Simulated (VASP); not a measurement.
# TiS (P-6m2) in VASP: reference runs

Aim: a first look at TiS with PBE, on the cell as given and on a disturbed one.

All numbers are computed with VASP 6.6.1; they aren't measurements. Logs are shortened: lines on timing, memory, paths and dates and some standing lists are left out, and cuts for length are marked.

## (1) Starting point

Symmetry: P-6m2, No. 187, hexagonal system. Conventional cell: a = 3.267 Å, b = 3.267 Å, c = 3.217 Å, α = 90.00°, β = 90.00°, γ = 120.00°. Ti (site symmetry -6m2) has 6 S at 2.48 Å as nearest neighbours. S (site symmetry -6m2) has 6 Ti at 2.48 Å as nearest neighbours.

The cell comes from a database or a generator and needn't be the stable form of this composition.

## (2) Single point, PBE

INCAR

```
SYSTEM = TiS
ALGO     = Normal         ! electronic algorithm
EDIFF    = 1E-7           ! SCF threshold, eV
ENCUT    = 520            ! plane-wave cutoff, eV
GGA      = PE             ! functional
ISIF     = 2              ! what is computed and relaxed
ISMEAR   = -1             ! smearing method
LASPH    = .True.         ! aspherical terms in the spheres
LCHARG   = .False.        ! write CHGCAR
LREAL    = .False.        ! projectors in reciprocal space
LWAVE    = .False.        ! write WAVECAR
NBANDS   = 16             ! bands
NELM     = 100            ! most SCF steps
PREC     = Accurate       ! precision mode
SIGMA    = 0.05           ! smearing width, eV
```

KPOINTS

```
k-points
0
Gamma
  9 9 8
  0 0 0
```

POSCAR

```
TiS
1.0
    3.2671707815      0.0000000000      0.0000000000
   -1.6335853908      2.8294528953      0.0000000000
    0.0000000000      0.0000000000      3.2170621100
Ti S
1 1
Direct
    0.6666666667      0.3333333333      0.0000000000
    0.0000000000      0.0000000000      0.5000000000
```

Potentials or basis: VASP PAW PBE potentials, release 64 (Ti_sv, S).

The run is started by

```sh
> cat potpaw_PBE.64/Ti_sv/POTCAR potpaw_PBE.64/S/POTCAR > POTCAR
> mpirun -np 1 vasp_std > vasp.out
```

OUTCAR:

```text
SYSTEM = TiS
   EDIFF = 1E-7
   ENCUT = 520
   GGA = PE
   ISIF = 2
   ISMEAR = -1
   LASPH = .True.
   LREAL = .False.
   NELM = 100
   PREC = Accurate

 ion  position               nearest neighbor table
   1  0.667  0.333  0.000-   2 2.48   2 2.48   2 2.48   2 2.48   2 2.48   2 2.48
   2  0.000  0.000  0.500-   1 2.48   1 2.48   1 2.48   1 2.48   1 2.48   1 2.48

  LATTYP: Found a hexagonal cell.
 ALAT       =     3.2671707815
 C/A-ratio  =     0.9846629776

  Lattice vectors:

 A1 = (   3.2671707815,   0.0000000000,   0.0000000000)
 A2 = (  -1.6335853908,   2.8294528953,   0.0000000000)
 A3 = (   0.0000000000,   0.0000000000,   3.2170621100)

Analysis of symmetry for initial positions (statically):
=====================================================================
 Subroutine PRICEL returns:
 Original cell was already a primitive cell.

 Routine SETGRP: Setting up the symmetry group for a
 hexagonal supercell.

 Subroutine GETGRP returns: Found 12 space group operations
 (whereof 12 operations were pure point group operations)
 out of a pool of 24 trial point group operations.

The static configuration has the point symmetry D_3h.

Analysis of symmetry for dynamics (positions and initial velocities):
=====================================================================
 Subroutine PRICEL returns:
 Original cell was already a primitive cell.

 Routine SETGRP: Setting up the symmetry group for a
 hexagonal supercell.

 Subroutine GETGRP returns: Found 12 space group operations
 (whereof 12 operations were pure point group operations)
 out of a pool of 24 trial point group operations.

The dynamic configuration has the point symmetry D_3h.

 Subroutine INISYM returns: Found 12 space group operations
 (whereof 12 operations are pure point group operations),
 and found     1 'primitive' translations

----------------------------------------------------------------------------------------

                                     Primitive cell

  volume of cell :      29.7395

  direct lattice vectors                    reciprocal lattice vectors
     3.267170781  0.000000000  0.000000000     0.306075215  0.176712608  0.000000000
    -1.633585391  2.829452895  0.000000000     0.000000000  0.353425216  0.000000000
     0.000000000  0.000000000  3.217062110     0.000000000  0.000000000  0.310842615

  length of vectors
     3.267170781  3.267170782  3.217062110     0.353425216  0.353425216  0.310842615

  position of ions in fractional coordinates (direct lattice)
[... 100 lines left out ...]
   LNONCOLLINEAR =      F non collinear calculations
   LSORBIT =      F    spin-orbit coupling
   LASPH  =      T    aspherical Exc in radial PAW
   ENCUT  =  520.0 eV  38.22 Ry    6.18 a.u.   6.07  6.07  5.98*2*pi/ulx,y,z
   NELM   =    100;   NELMIN=  2; NELMDL= -5     # of ELM steps
   EDIFF  = 0.1E-06   stopping-criterion for ELM
   LREAL  =      F    real-space projection
   EDIFFG = 0.1E-05   stopping-criterion for IOM
   NSW    =      0    number of steps for IOM
   IBRION =     -1    ionic relax: 0-MD 1-quasi-New 2-CG
   NFREE  =      0    steps in history (QN), initial steepest desc. (CG)
   ISIF   =      2    stress and relaxation
   ISYM   =      2    0-nonsym 1-usesym 2-fastsym
   POTIM  = 0.5000    time-step for ionic-motion
   TEBEG  =    0.0;   TEEND  =   0.0 temperature during run
   PSTRESS=    0.0 pullay stress
   NELECT =      18.0000    total number of electrons
   NUPDOWN=      -1.0000    fix difference up-down
   EMIN   =  10.00;   EMAX   =-10.00  energy-range for DOS
   EFERMI =   0.00;   METHOD = LEGACY
   ISMEAR =    -1;   SIGMA  =   0.05  broadening in eV -4-tet -1-fermi 0-gaus
   EFERMI_NEDOS =   21; number of points for ismear=-14 and -15
   IALGO  =     38    algorithm
   IMIX   =      4    mixing-type and parameters
     AMIX     =   0.40;   BMIX     =  1.00
     AMIX_MAG =   1.60;   BMIX_MAG =  1.00
  volume/ion in A,a.u.               =      14.87       100.35
  Fermi-wavevector in a.u.,A,eV,Ry     =   1.384802  2.616897 26.091582  1.917677
  Thomas-Fermi vector in A             =   2.509272
   LORBIT       =      0    0 simple, 1 ext, 2 COOP (PROOUT), +10 PAW based schemes
   GGA     = PE    functional components
[... 5 lines left out ...]
 non-spin polarized calculation
  energy-cutoff  :      520.00
  volume of cell :       29.74
 maximum number of plane-waves:       822
   NGX = 13   NGY = 13   NGZ = 11

 number of electron      17.9999995 magnetization

 Free energy of the ion-electron system (eV)
  ---------------------------------------------------
  ext. energy  EPLUGINS =         0.00000000
  ---------------------------------------------------
  free energy    TOTEN  =       -14.91707699 eV

  energy without entropy =      -14.91432506  energy(sigma->0) =      -14.91570102

 E-fermi :   9.8481     XC(G=0): -11.7307

 val. band max:        9.7931779123   @ k =   0.0000   0.0000   0.5000
 cond. band min:       9.8969433609   @ k =   0.3333   0.3333   0.0000
 fundamental gap:      0.1037654485
 Fermi energy:         9.8481391077

 k-point     1 :       0.0000    0.0000    0.0000
  band No.  band energies     occupation
      1     -47.4101      2.00000
      2     -23.7307      2.00000
      3     -23.5542      2.00000
      4     -23.5542      2.00000
      5      -5.9103      2.00000
      6       6.6873      2.00000
[... 737 lines left out ...]
      3     -23.6824      2.00000
      4     -23.5732      2.00000
      5      -4.0854      2.00000
      6       3.4176      2.00000
[... 8 lines left out ...]
     15      17.1205      0.00000
     16      19.4141      0.00000

 [... further k-points ...]

------------------------ aborting loop because EDIFF is reached ----------------------------------------

  FORCE on cell =-STRESS in cart. coord.  units (eV):
  Direction    XX          YY          ZZ          XY          YZ          ZX
  --------------------------------------------------------------------------------------
  -------------------------------------------------------------------------------------
  Total        0.0562479      0.0562479      0.0279665     -0.0000000     -0.0000000     -0.0000000
  in kB        3.0302835      3.0302835      1.5066597     -0.0000000     -0.0000000     -0.0000000
  external PRESSURE =       2.5224089 kB  Pullay stress =       0.0000000 kB

 VOLUME and BASIS-vectors are now :
 -----------------------------------------------------------------------------
  energy-cutoff  :      520.00
  volume of cell :       29.74
      direct lattice vectors                 reciprocal lattice vectors
     3.267170781  0.000000000  0.000000000     0.306075215  0.176712608  0.000000000
    -1.633585391  2.829452895  0.000000000     0.000000000  0.353425216  0.000000000
     0.000000000  0.000000000  3.217062110     0.000000000  0.000000000  0.310842615

 POSITION                                       TOTAL-FORCE (eV/Angst)
 -----------------------------------------------------------------------------------
      1.63359      0.94315      0.00000        -0.000000      0.000000      0.000000
      0.00000      0.00000      1.60853         0.000000     -0.000000      0.000000
 -----------------------------------------------------------------------------------
    total drift:                               -0.000000      0.000000      0.000000

  FREE ENERGIE OF THE ION-ELECTRON SYSTEM (eV)
  ---------------------------------------------------
  free  energy   TOTEN  =       -14.9170769874 eV

  energy  without entropy=      -14.9143250565  energy(sigma->0) =      -14.91570102
```

OSZICAR:

```text
N       E                     dE             d eps       ncg     rms          rms(c)
DAV:   1     0.156080930332E+03    0.15608E+03   -0.94896E+03  1920   0.130E+03
DAV:   2    -0.300847328786E+01   -0.15909E+03   -0.15330E+03  2016   0.349E+02
DAV:   3    -0.163347254091E+02   -0.13326E+02   -0.13196E+02  3528   0.893E+01
DAV:   4    -0.167286296235E+02   -0.39390E+00   -0.39362E+00  2128   0.137E+01
DAV:   5    -0.167398000347E+02   -0.11170E-01   -0.11170E-01  2784   0.210E+00    0.125E+01
DAV:   6    -0.149620621221E+02    0.17777E+01   -0.80066E+00  2384   0.311E+01    0.495E+00
DAV:   7    -0.149241091523E+02    0.37953E-01   -0.43515E-01  2184   0.763E+00    0.352E+00
DAV:   8    -0.149227732449E+02    0.13359E-02   -0.10757E-01  2712   0.292E+00    0.151E+00
DAV:   9    -0.149167990119E+02    0.59742E-02   -0.21545E-02  2096   0.162E+00    0.345E-01
DAV:  10    -0.149171754219E+02   -0.37641E-03   -0.17386E-03  2376   0.361E-01    0.224E-01
DAV:  11    -0.149170769070E+02    0.98515E-04   -0.32240E-04  2120   0.123E-01    0.225E-02
DAV:  12    -0.149170792253E+02   -0.23183E-05   -0.14023E-05  2624   0.370E-02    0.336E-02
DAV:  13    -0.149170768970E+02    0.23283E-05   -0.25524E-06  2216   0.136E-02    0.261E-03
DAV:  14    -0.149170769874E+02   -0.90472E-07   -0.16250E-07  1880   0.375E-03
   1 F= -.14917077E+02 E0= -.14915701E+02  d E =-.275193E-02
```

stdout:

```text
POSCAR found type information on POSCAR TiS
 POSCAR found :  2 types and       2 ions
 scaLAPACK will be used
 LDA part: xc-table for (Slater+PW92), standard interpolation
 POSCAR, INCAR and KPOINTS ok, starting setup
 FFT: planning ... GRIDC
 FFT: planning ... GRID_SOFT
 FFT: planning ... GRID
 WAVECAR not read
 entering main loop
```

It took 13 s on 1 thread of Intel Xeon Platinum 8488C (Sapphire Rapids), shared host; peak memory 0.15 GiB.

What came out:

| Quantity | Value |
| --- | --- |
| Free energy | -14.9171 eV |
| Pressure | 0.3 GPa |
| Band gap on the k mesh | none (metal or under the smearing width) |

Levels at points of the mesh, in eV from the Fermi level:
```
           k point  band 6  band 7  band 8  band 9  band 10  band 11  band 12  band 13
(0.00, 0.00, 0.00)   -3.16   -3.16   -2.75   -2.13     1.30     1.30     2.60     2.60
(0.00, 0.00, 0.50)   -7.90   -2.62   -2.62   -0.05    -0.05     1.68     1.85     1.85
```

## (3) Single point, PBE (atoms moved at random, drawn with an rms of 0.05 Å)

INCAR

```
SYSTEM = TiS
PREC     = Accurate       ! precision mode
ENCUT    = 520            ! plane-wave cutoff, eV
EDIFF    = 1E-7           ! SCF threshold, eV
ISMEAR   = -1             ! smearing method
SIGMA    = 0.05           ! smearing width, eV
LREAL    = .False.        ! projectors in reciprocal space
LASPH    = .True.         ! aspherical terms in the spheres
NELM     = 100            ! most SCF steps
ALGO     = Normal         ! electronic algorithm
ISIF     = 2              ! what is computed and relaxed
LWAVE    = .False.        ! write WAVECAR
LCHARG   = .True.         ! write CHGCAR
GGA      = PE             ! functional
LELF     = .True.         ! ELF
LVHAR    = .True.       
NBANDS   = 16             ! bands
```

KPOINTS

```
regular mesh
0
Gamma
  9 9 8
  0 0 0
```

POSCAR

```
TiS
1.0
    3.2671707815      0.0000000000      0.0000000000
   -1.6335853908      2.8294528953      0.0000000000
    0.0000000000      0.0000000000      3.2170621100
Ti S
1 1
Direct
    0.6646890000      0.3222850000     -0.0002640000
   -0.0030870000     -0.0075120000      0.4919900000
```

Potentials or basis: VASP PAW PBE potentials, release 64 (Ti_sv, S).

The run is started by

```sh
> cat potpaw_PBE.64/Ti_sv/POTCAR potpaw_PBE.64/S/POTCAR > POTCAR
> mpirun -np 1 vasp_std > vasp.out
```

Run time: 86 s. Hardware: 1 thread of Intel Xeon Platinum 8488C (Sapphire Rapids), shared host; peak memory 0.25 GiB.

The run converged. Its results:

```
Free energy            : -14.9139 eV
Pressure               : 0.3 GPa
Largest force          : 0.224 eV/Å
Band gap on the k mesh : none (metal or under the smearing width)
```

Forces in eV/Å, atoms in the order of the input:
```
Ti  -0.093  0.097 -0.179
S    0.093 -0.097  0.179
```

Stress tensor (GPa, compression positive):
```
 0.58 -0.22  0.05
-0.22  0.11 -0.05
 0.05 -0.05  0.24
```

Levels at points of the mesh, in eV from the Fermi level:
```
           k point  band 5  band 6  band 7  band 8  band 9  band 10  band 11  band 12  band 13  band 14
(0.00, 0.00, 0.00)  -15.76   -3.17   -3.16   -2.77   -2.10     1.28     1.32     2.57     2.64     3.85
(0.00, 0.00, 0.50)  -14.35   -7.90   -2.68   -2.57   -0.06    -0.05     1.69     1.78     1.92     6.51
```
